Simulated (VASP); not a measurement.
MgZnO2: single point with PBE

Crystal: MgZnO2.

```
Mg Zn O
1.0
     1.52181    0.87862    4.94647
    -1.52181    0.87862    4.94647
     0.00000   -1.75724    4.94647
Mg Zn O
1 1 2
Direct
  0.00000 0.00000 0.00000
  0.50000 0.50000 0.50000
  0.25291 0.25291 0.25291
  0.74709 0.74709 0.74709
```

The cell comes from a database or a generator and needn't be the stable form of this composition.

| Property | Result |
| --- | --- |
| Program | VASP 6.6.1 |
| Task | single point |
| Functional | PBE |
| Potentials or basis | VASP PAW PBE potentials, release 64 (Mg, Zn, O) |
| Cutoff | 520 eV |
| k mesh | 9 × 9 × 9 |
| Occupations | gaussian, width 0.1 eV |
| Spin | no spin polarisation |

- Pressure: -0.5 GPa
- Largest force: 0.013 eV/Å
- Band gap on the k mesh: 2.38 eV, indirect (least direct gap 2.69 eV)

Forces in eV/Å, atoms in the order of the input:
```
Mg   0.000  0.000  0.000
Zn   0.000  0.000  0.000
O    0.000  0.000 -0.013
O    0.000  0.000  0.013
```

Stress tensor (GPa, compression positive):
```
-0.42  0.00  0.00
 0.00 -0.42  0.00
 0.00  0.00 -0.67
```

Levels at points of the mesh, in eV from the valence-band top:
```csv
k point,band 11,band 12,band 13,band 14,band 15,band 16
"(0.00, 0.00, 0.00)",-0.61,-0.31,-0.31,2.38,6.47,10.98
```

It took 110 s on 1 thread of Intel(R) Xeon(R) Platinum 8259CL CPU @ 2.50GHz (Skylake/Cascade Lake), on a shared host, peak memory 0.28 GiB.

Caveat: an odd mesh through Γ misses points on the zone boundary, where band edges often lie. PBE gaps usually lie below the measured ones, often by a third to a half.
